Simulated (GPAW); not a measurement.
# CaSe (F-43m) in GPAW: reference runs

Aim: a first look at CaSe with PBE, on the cell as given and on a disturbed one.

All numbers are computed with GPAW 26.7.0; they aren't measurements. Logs are shortened: lines on timing, memory, paths and dates and some standing lists are left out, and cuts for length are marked. The log counts tension as positive stress, the text compression.

**1. The structure**

It takes space group F-43m (No. 216, cubic). The conventional cell has a = 6.600 Å, b = 6.600 Å, c = 6.600 Å, α = 90.00°, β = 90.00°, γ = 90.00°. Around Se (site symmetry -43m) lie 4 Ca at 2.86 Å. Around Ca (site symmetry -43m) lie 4 Se at 2.86 Å.

The cell comes from a database or a generator and needn't be the stable form of this composition.

**2. Single point, PBE**

run.py

```python
from ase import Atoms
from ase.dft.bandgap import bandgap
from ase.io import write
from ase.units import Bohr, GPa
from gpaw import GPAW, PW
from gpaw.elf import elf_from_dft_calculation

atoms = Atoms(['Se', 'Ca'],
              cell=[[0.0, 3.3, 3.3],
                    [3.3, 0.0, 3.3],
                    [3.3, 3.3, 0.0]],
              scaled_positions=[[0.25, 0.25, 0.25],
                                [0.0, 0.0, 0.0]],
              pbc=True)

calc = GPAW(mode=PW(600),
            xc='PBE',
            kpts={'size': (7, 7, 7), 'gamma': True},
            occupations={'name': 'fermi-dirac', 'width': 0.05},
            nbands=16,
            convergence={'density': 1e-05, 'energy': 1e-05},
            maxiter=150,
            txt='gpaw.txt')
atoms.calc = calc
energy = atoms.get_potential_energy()
forces = atoms.get_forces()
stress = atoms.get_stress()
calc.write('gs.gpw')
write('result.traj', atoms)
print(f'Energy: {energy:.6f} eV')
print('Forces (eV/A):')
print(forces.round(4))
print('Stress (GPa):', (stress / GPa).round(3))
print('Fermi level:', round(calc.get_fermi_level(), 4), 'eV')
print(f'Gap: {bandgap(calc)[0]:.4f} eV, direct: {bandgap(calc, direct=True)[0]:.4f} eV')

# fields on the real-space grid
write('density.cube', atoms, data=calc.get_pseudo_density() * Bohr**3)
write('potential.cube', atoms, data=calc.get_electrostatic_potential())
write('elf.cube', atoms, data=elf_from_dft_calculation(calc).data)
```

Potentials or basis: GPAW PAW data sets (gpaw-data 1.2.1), pw.

Command:

```console
OMP_NUM_THREADS=1 python run.py
```

gpaw.txt:

```text
__  _  _
 | _ |_)|_||  |
 |__||  | ||/\| - 26.7.0

Input parameters:
  mode=PW(ecut=600.0),
  convergence={'density': 1e-05, 'energy': 1e-05},
  kpts=MonkhorstPack(size=(7, 7, 7), gamma=True),
  maxiter=150,
  nbands=16,
  occupations=Occupations(name='fermi-dirac', width=0.05),
  xc=XC(name='PBE')

Diagonalizing LCAO Hamiltonian
Converting LCAO to pw mode

            Se

       Ca

Atoms  # Å, Bohr magnetons
|   | symbol |        x |        y |        z |    initial magnetic moments |
|---|--------|----------|----------|----------|-----------------------------|
| 0 |     Se | 1.650000 | 1.650000 | 1.650000 | ( 0.0000,  0.0000,  0.0000) |
| 1 |     Ca | 0.000000 | 0.000000 | 0.000000 | ( 0.0000,  0.0000,  0.0000) |

Unit cell  # Å
| periodic |        x |        y |        z |  lengths |    angles |
|----------|----------|----------|----------|----------|-----------|
|      yes | 0.000000 | 3.300000 | 3.300000 | 4.666905 | 60.000000 |
|      yes | 3.300000 | 0.000000 | 3.300000 | 4.666905 | 60.000000 |
|      yes | 3.300000 | 3.300000 | 0.000000 | 4.666905 | 60.000000 |

Number of symmetries: 24
Symmetry operations  # r_c * U_cc + t_c -> r_c
|    | kind |            matrix            |
|----|------|------------------------------|
|  0 |  E   |  1, 0, 0,  0, 1, 0,  0, 0, 1 |
|  1 |  σ   |  1, 0, 0,  0, 0, 1,  0, 1, 0 |
|  2 |  σ   |  1, 0,-1,  0, 1,-1,  0, 0,-1 |
|  3 |  C3  |  1, 0,-1,  0, 0,-1,  0, 1,-1 |
|  4 |  C3  |  1,-1, 0,  0,-1, 1,  0,-1, 0 |
|  5 |  σ   |  1,-1, 0,  0,-1, 0,  0,-1, 1 |
|  6 |  σ   |  0, 1, 0,  1, 0, 0,  0, 0, 1 |
|  7 |  C3  |  0, 1, 0,  0, 0, 1,  1, 0, 0 |
|  8 |  C2  |  0, 1,-1,  1, 0,-1,  0, 0,-1 |
|  9 |  S4  |  0, 1,-1,  0, 0,-1,  1, 0,-1 |
| 10 |  C3  |  0, 0, 1,  1, 0, 0,  0, 1, 0 |
| 11 |  σ   |  0, 0, 1,  0, 1, 0,  1, 0, 0 |
| 12 |  S4  |  0, 0,-1,  1, 0,-1,  0, 1,-1 |
| 13 |  C3  |  0, 0,-1,  0, 1,-1,  1, 0,-1 |
| 14 |  S4  |  0,-1, 1,  1,-1, 0,  0,-1, 0 |
| 15 |  C2  |  0,-1, 1,  0,-1, 0,  1,-1, 0 |
| 16 |  C3  |  0,-1, 0,  1,-1, 0,  0,-1, 1 |
| 17 |  S4  |  0,-1, 0,  0,-1, 1,  1,-1, 0 |
| 18 |  S4  | -1, 1, 0, -1, 0, 1, -1, 0, 0 |
| 19 |  C3  | -1, 1, 0, -1, 0, 0, -1, 0, 1 |
| 20 |  C3  | -1, 0, 1, -1, 1, 0, -1, 0, 0 |
| 21 |  S4  | -1, 0, 1, -1, 0, 0, -1, 1, 0 |
| 22 |  σ   | -1, 0, 0, -1, 1, 0, -1, 0, 1 |
| 23 |  C2  | -1, 0, 0, -1, 0, 1, -1, 1, 0 |

BZ-sampling:
  Number of BZ points: 343
  Number of IBZ points: 20

  Monkhorst-Pack size: [7, 7, 7]
  Monkhorst-Pack shift: [0, 0, 0]

K-points  # in reciprocal-cell coordinates
|     |                                coordinates |     weight |
|-----|--------------------------------------------|------------|
|   0 | (  0.00000000,   0.00000000,   0.00000000) | 0.00291545 |
|   1 | (  0.14285714,   0.14285714,   0.00000000) | 0.01749271 |
|   2 | (  0.14285714,   0.14285714,   0.14285714) | 0.02332362 |
|   3 | (  0.28571429,   0.14285714,   0.14285714) | 0.03498542 |
|   4 | (  0.28571429,   0.28571429,   0.00000000) | 0.01749271 |
|   5 | (  0.28571429,   0.28571429,   0.14285714) | 0.06997085 |
|   6 | (  0.28571429,   0.28571429,   0.28571429) | 0.02332362 |
|   7 | (  0.42857143,  -0.28571429,  -0.28571429) | 0.03498542 |
|   8 | (  0.42857143,   0.28571429,  -0.42857143) | 0.13994169 |
|   9 | (  0.42857143,   0.28571429,  -0.28571429) | 0.06997085 |
| ... |                                            |            |
|  19 | (  0.42857143,   0.42857143,   0.42857143) | 0.02332362 |

Plane wave coefficients: 2421
Cutoff: 600.0 eV

Spin-components: 1 (collinear spins)
Bands:           16
Projectors:      10
Spin-degeneracy: 2
Datatype:        complex128

Parallelization:
  kpt:    1
  domain: 1
  band:   1

Density:
  Valence electrons: 16.0
  Components: 1
  Grid points: [27 27 27]
  Charge: 0.0  # |e|

Potential:
  Grid points: [27 27 27]

species:
  Se:
    name:    Selenium
    Z:       34.0
    valence: 6
    core:    28
    charge:  0.0  # [|e|]
    compensation charges:
      type: gauss
      rc: 0.27  # [Å]
      lmax: 2
    cutoffs:
      filter: 1.77  # [Å]
      core: 2.67  # [Å]
    projectors
    | kind |    occ | energy [eV] | rcut [Å] |
    |------|--------|-------------|----------|
    |   4s |  2.000 |     -17.277 |    0.847 |
    |   4p |  4.000 |      -6.512 |    1.005 |
    |    s |        |       9.935 |    0.847 |
    |    p |        |      20.699 |    1.005 |
    |    d |        |       0.000 |    0.847 |

    Using partial waves for Se as LCAO basis

  Ca:
    name:    Calcium
    Z:       20.0
    valence: 10
    core:    10
    charge:  0.0  # [|e|]
    compensation charges:
      type: gauss
      rc: 0.37  # [Å]
      lmax: 2
    cutoffs:
      filter: 2.10  # [Å]
      core: 1.17  # [Å]
    projectors
    | kind |    occ | energy [eV] | rcut [Å] |
    |------|--------|-------------|----------|
    |   3s |  2.000 |     -47.086 |    1.175 |
    |   4s |  2.000 |      -3.766 |    1.175 |
    |   3p |  6.000 |     -28.008 |    1.154 |
    |    p |        |      -0.797 |    1.154 |
    |    d |        |       0.000 |    0.937 |

    Using partial waves for Ca as LCAO basis

Reference energy: -84614.401363  # eV

eigensolver:
  PPCG
  Converge bands: occupied
  niter=2

density mixing:
  MSR1-Mixer
  Pratt-step length: 0.05
  Maximum mixing coefficient: 0.75
  Old densities: 10
  SVD Regularization: 0.005
  Good broyden scale: 1.0
  Trust region scale: 1.0
  Backstep threshold: 4.0
  History deletion threshold: 6.0
  Fourier metric: weight=20.0, sigma=0.015

occupation numbers:
  Fermi-Dirac:
    width: 0.0500  # eV

poisson solver:
  ecut: 4800.0  # eV

xc functional:
  name: PBE with 2 nearest neighbor stencil

convergence criteria:
[... 6 lines left out ...]
|iter     | |      energy | eigst |  dens |
|---------|-|-------------|-------|-------|
|iter:   1| |   -9.238438 | +0.12 |       |
|iter:   2| |   -9.247507 | -1.43 | -1.06 |
|iter:   3| |   -9.108577 | -1.71 | -1.09 |
|iter:   4| |   -9.057165 | -2.80 | -1.47 |
|iter:   5| |   -9.056467 | -3.23 | -1.75 |
|iter:   6| |   -9.057353 | -4.38 | -2.27 |
|iter:   7| |   -9.057371 | -5.77 | -3.07 |
|iter:   8| |   -9.057373c| -6.78 | -3.56 |
|iter:   9| |   -9.057374c| -7.98c| -4.32 |
|iter:  10| |   -9.057374c| -8.24c| -5.10c|

Converged in 10 steps
Energy contributions relative to reference atoms: (reference = -84614.401363)

Energy contributions:
  Kinetic:          11.188701
  Coulomb:          -9.235447
  Zero:             -0.553984
  External:          0.000000
  Xc:              -10.456644
  Entropy:          -0.000000
  Spinorbit:         0.000000
  ----------------------------
  Free energy:      -9.057374
  Extrapolated:     -9.057374

dipole moment: (-24.234675, -24.234675, -24.234675)  # |e|*Ang

Fermi level: 2.341
Eigenvalues  # (at kpt = [0.000, 0.000, 0.000])
| band index |      eig [eV] | occ [0-2] |
|------------|---------------|-----------|
|          0 |       -38.047 |     2.000 |
|          1 |       -19.084 |     2.000 |
|          2 |       -19.084 |     2.000 |
|          3 |       -19.084 |     2.000 |
|          4 |        -9.199 |     2.000 |
|          5 |         1.021 |     2.000 |
[... 8 lines left out ...]
|         14 |        10.085 |     0.000 |
|         15 |        10.085 |     0.000 |

Gap: 3.141 eV
Transition (v -> c):
  (s=0, k=7, n=7, [0.43, -0.29, -0.29]) -> (s=0, k=0, n=8, [0.00, 0.00, 0.00])
Direct/indirect transitions are different
Direct gap: 3.224 eV
Transition at: (s=0, k=0, n=7, [0.00, 0.00, 0.00])

Forces  # eV/Ang
|        x |        y |        z |
|----------|----------|----------|
|  0.00000 | -0.00000 | -0.00000 |  # Se   0
| -0.00000 | -0.00000 | -0.00000 |  # Ca   1

Stress tensor  # eV/Ang^3
|         x |        y |         z |
|-----------|----------|-----------|
|  0.000310 | 0.000000 | -0.000000 |
|  0.000000 | 0.000310 |  0.000000 |
| -0.000000 | 0.000000 |  0.000310 |

# Writing to gs.gpw (mode='')
```

stdout:

```text
Energy: -9.057374 eV
Forces (eV/A):
[[ 0. -0. -0.]
 [-0. -0. -0.]]
Stress (GPa): [ 0.05  0.05  0.05  0.   -0.    0.  ]
Fermi level: 2.3411 eV
Gap: 3.1410 eV, direct: 3.2245 eV
```

It took 13 s on 1 thread of AMD EPYC 7B13 (Zen 3), shared host; peak memory 0.17 GiB.

Results:

* Free energy: -9.0574 eV
* Pressure: 0.0 GPa
* Band gap on the k mesh: 3.14 eV, indirect (least direct gap 3.22 eV)

Levels at points of the mesh, in eV from the valence-band top:
| k point | band 5 | band 6 | band 7 | band 8 | band 9 | band 10 | band 11 | band 12 |
| --- | --- | --- | --- | --- | --- | --- | --- | --- |
| (0.00, 0.00, 0.00) | -10.30 | -0.08 | -0.08 | -0.08 | 3.14 | 5.31 | 5.31 | 7.24 |

Caveat: an odd mesh through Γ misses points on the zone boundary, where band edges often lie. As with any semilocal functional, this PBE gap is likely too small.

**3. Single point, PBE (atoms moved at random, drawn with an rms of 0.05 Å)**

run.py

```python
from ase.dft.bandgap import bandgap
from ase.io import read, write
from ase.units import GPa
from gpaw import GPAW, PW

atoms = read('CaSe.xyz')

calc = GPAW(mode=PW(600),
            xc='PBE',
            kpts={'size': (7, 7, 7), 'gamma': True},
            occupations={'name': 'fermi-dirac', 'width': 0.05},
            nbands=16,
            convergence={'density': 1e-05, 'energy': 1e-05},
            maxiter=150,
            txt='gpaw.txt')
atoms.calc = calc
energy = atoms.get_potential_energy()
forces = atoms.get_forces()
stress = atoms.get_stress()
calc.write('gs.gpw')
write('result.traj', atoms)
print(f'Energy: {energy:.6f} eV')
print('Forces (eV/A):')
print(forces.round(4))
print('Stress (GPa):', (stress / GPa).round(3))
print('Fermi level:', round(calc.get_fermi_level(), 4), 'eV')
print(f'Gap: {bandgap(calc)[0]:.4f} eV, direct: {bandgap(calc, direct=True)[0]:.4f} eV')
```

CaSe.xyz

```xyz
2
Lattice="0.0000000000 3.3000000000 3.3000000000 3.3000000000 0.0000000000 3.3000000000 3.3000000000 3.3000000000 0.0000000000" Properties=species:S:1:pos:R:3 pbc="T T T"
Se     1.6196136000      1.6605699000      1.6490397000
Ca     0.0139095000     -0.0343530000      0.0003531000
```

Potentials or basis: GPAW PAW data sets (gpaw-data 1.2.1), pw.

Command:

```console
OMP_NUM_THREADS=1 python run.py
```

gpaw.txt:

```text
__  _  _
 | _ |_)|_||  |
 |__||  | ||/\| - 26.7.0

Input parameters:
  mode=PW(ecut=600.0),
  convergence={'density': 1e-05, 'energy': 1e-05},
  kpts=MonkhorstPack(size=(7, 7, 7), gamma=True),
  maxiter=150,
  nbands=16,
  occupations=Occupations(name='fermi-dirac', width=0.05),
  xc=XC(name='PBE')

Diagonalizing LCAO Hamiltonian
Converting LCAO to pw mode

            Se

       Ca

Atoms  # Å, Bohr magnetons
|   | symbol |        x |         y |        z |    initial magnetic moments |
|---|--------|----------|-----------|----------|-----------------------------|
| 0 |     Se | 1.619614 |  1.660570 | 1.649040 | ( 0.0000,  0.0000,  0.0000) |
| 1 |     Ca | 0.013909 | -0.034353 | 0.000353 | ( 0.0000,  0.0000,  0.0000) |

Unit cell  # Å
| periodic |        x |        y |        z |  lengths |    angles |
|----------|----------|----------|----------|----------|-----------|
|      yes | 0.000000 | 3.300000 | 3.300000 | 4.666905 | 60.000000 |
|      yes | 3.300000 | 0.000000 | 3.300000 | 4.666905 | 60.000000 |
|      yes | 3.300000 | 3.300000 | 0.000000 | 4.666905 | 60.000000 |

Number of symmetries: 1
Symmetry operations  # r_c * U_cc + t_c -> r_c
|   | kind |            matrix            |
|---|------|------------------------------|
| 0 |  E   |  1, 0, 0,  0, 1, 0,  0, 0, 1 |

BZ-sampling:
  Number of BZ points: 343
  Number of IBZ points: 172

  Monkhorst-Pack size: [7, 7, 7]
  Monkhorst-Pack shift: [0, 0, 0]

K-points  # in reciprocal-cell coordinates
|     |                                coordinates |     weight |
|-----|--------------------------------------------|------------|
|   0 | (  0.00000000,   0.00000000,   0.00000000) | 0.00291545 |
|   1 | (  0.00000000,   0.00000000,   0.14285714) | 0.00583090 |
|   2 | (  0.00000000,   0.00000000,   0.28571429) | 0.00583090 |
|   3 | (  0.00000000,   0.00000000,   0.42857143) | 0.00583090 |
|   4 | (  0.00000000,   0.14285714,  -0.42857143) | 0.00583090 |
|   5 | (  0.00000000,   0.14285714,  -0.28571429) | 0.00583090 |
|   6 | (  0.00000000,   0.14285714,  -0.14285714) | 0.00583090 |
|   7 | (  0.00000000,   0.14285714,   0.00000000) | 0.00583090 |
|   8 | (  0.00000000,   0.14285714,   0.14285714) | 0.00583090 |
|   9 | (  0.00000000,   0.14285714,   0.28571429) | 0.00583090 |
| ... |                                            |            |
| 171 | (  0.42857143,   0.42857143,   0.42857143) | 0.00583090 |

Plane wave coefficients: 2421
Cutoff: 600.0 eV

Spin-components: 1 (collinear spins)
Bands:           16
Projectors:      10
Spin-degeneracy: 2
Datatype:        complex128

Parallelization:
  kpt:    1
  domain: 1
  band:   1

Density:
  Valence electrons: 16.0
  Components: 1
  Grid points: [27 27 27]
  Charge: 0.0  # |e|

Potential:
  Grid points: [27 27 27]

species:
  Se:
    name:    Selenium
    Z:       34.0
    valence: 6
    core:    28
    charge:  0.0  # [|e|]
    compensation charges:
      type: gauss
      rc: 0.27  # [Å]
      lmax: 2
    cutoffs:
      filter: 1.77  # [Å]
      core: 2.67  # [Å]
    projectors
    | kind |    occ | energy [eV] | rcut [Å] |
    |------|--------|-------------|----------|
    |   4s |  2.000 |     -17.277 |    0.847 |
    |   4p |  4.000 |      -6.512 |    1.005 |
    |    s |        |       9.935 |    0.847 |
    |    p |        |      20.699 |    1.005 |
    |    d |        |       0.000 |    0.847 |

    Using partial waves for Se as LCAO basis

  Ca:
    name:    Calcium
    Z:       20.0
    valence: 10
    core:    10
    charge:  0.0  # [|e|]
    compensation charges:
      type: gauss
      rc: 0.37  # [Å]
      lmax: 2
    cutoffs:
      filter: 2.10  # [Å]
      core: 1.17  # [Å]
    projectors
    | kind |    occ | energy [eV] | rcut [Å] |
    |------|--------|-------------|----------|
    |   3s |  2.000 |     -47.086 |    1.175 |
    |   4s |  2.000 |      -3.766 |    1.175 |
    |   3p |  6.000 |     -28.008 |    1.154 |
    |    p |        |      -0.797 |    1.154 |
    |    d |        |       0.000 |    0.937 |

    Using partial waves for Ca as LCAO basis

Reference energy: -84614.401363  # eV

eigensolver:
  PPCG
  Converge bands: occupied
  niter=2

density mixing:
  MSR1-Mixer
  Pratt-step length: 0.05
  Maximum mixing coefficient: 0.75
  Old densities: 10
  SVD Regularization: 0.005
  Good broyden scale: 1.0
  Trust region scale: 1.0
  Backstep threshold: 4.0
  History deletion threshold: 6.0
  Fourier metric: weight=20.0, sigma=0.015

occupation numbers:
  Fermi-Dirac:
    width: 0.0500  # eV

poisson solver:
  ecut: 4800.0  # eV

xc functional:
  name: PBE with 2 nearest neighbor stencil

convergence criteria:
[... 6 lines left out ...]
|iter     | |      energy | eigst |  dens |
|---------|-|-------------|-------|-------|
|iter:   1| |   -9.230755 | +0.12 |       |
|iter:   2| |   -9.241188 | -1.41 | -1.06 |
|iter:   3| |   -9.099742 | -1.72 | -1.09 |
|iter:   4| |   -9.050071 | -2.81 | -1.47 |
|iter:   5| |   -9.049051 | -3.22 | -1.74 |
|iter:   6| |   -9.049904 | -4.38 | -2.27 |
|iter:   7| |   -9.049922 | -5.76 | -3.07 |
|iter:   8| |   -9.049924c| -6.77 | -3.55 |
|iter:   9| |   -9.049924c| -7.99c| -4.32 |
|iter:  10| |   -9.049924c| -8.19c| -5.06c|

Converged in 10 steps
Energy contributions relative to reference atoms: (reference = -84614.401363)

Energy contributions:
  Kinetic:          11.262268
  Coulomb:          -9.290795
  Zero:             -0.554513
  External:          0.000000
  Xc:              -10.466883
  Entropy:          -0.000000
  Spinorbit:         0.000000
  ----------------------------
  Free energy:      -9.049924
  Extrapolated:     -9.049924

dipole moment: (-2.385100, 18.843717, -2.448292)  # |e|*Ang

Fermi level: 2.359
Eigenvalues  # (at kpt = [0.000, 0.000, 0.000])
| band index |      eig [eV] | occ [0-2] |
|------------|---------------|-----------|
|          0 |       -38.046 |     2.000 |
|          1 |       -19.087 |     2.000 |
|          2 |       -19.082 |     2.000 |
|          3 |       -19.079 |     2.000 |
|          4 |        -9.199 |     2.000 |
|          5 |         0.981 |     2.000 |
[... 8 lines left out ...]
|         14 |        10.041 |     0.000 |
|         15 |        10.087 |     0.000 |

Gap: 3.113 eV
Transition (v -> c):
  (s=0, k=97, n=7, [0.29, 0.00, -0.14]) -> (s=0, k=0, n=8, [0.00, 0.00, 0.00])
Direct/indirect transitions are different
Direct gap: 3.178 eV
Transition at: (s=0, k=0, n=7, [0.00, 0.00, 0.00])

Forces  # eV/Ang
|        x |        y |        z |
|----------|----------|----------|
|  0.16604 | -0.16839 | -0.01699 |  # Se   0
| -0.16603 |  0.16838 |  0.01699 |  # Ca   1

Stress tensor  # eV/Ang^3
|        x |         y |         z |
|----------|-----------|-----------|
| 0.000105 |  0.000176 |  0.003218 |
| 0.000176 |  0.000110 | -0.003173 |
| 0.003218 | -0.003173 | -0.000096 |

# Writing to gs.gpw (mode='')
```

stdout:

```text
Energy: -9.049924 eV
Forces (eV/A):
[[ 0.166  -0.1684 -0.017 ]
 [-0.166   0.1684  0.017 ]]
Stress (GPa): [ 0.017  0.018 -0.015 -0.508  0.516  0.028]
Fermi level: 2.359 eV
Gap: 3.1129 eV, direct: 3.1775 eV
```

Run time: 95 s. Hardware: 1 thread of AMD EPYC 7B13 (Zen 3), shared host; peak memory 0.34 GiB.

What came out:

```yaml
Free_energy: -9.0499 eV
Pressure: 0.0 GPa
Largest_force: 0.237 eV/Å
Band_gap_on_the_k_mesh: 3.11 eV, indirect (least direct gap 3.18 eV)
```

Forces on the atoms (eV/Å):
```
Se   0.166 -0.168 -0.017
Ca  -0.166  0.168  0.017
```

Caveat: an odd mesh through Γ misses points on the zone boundary, where band edges often lie.
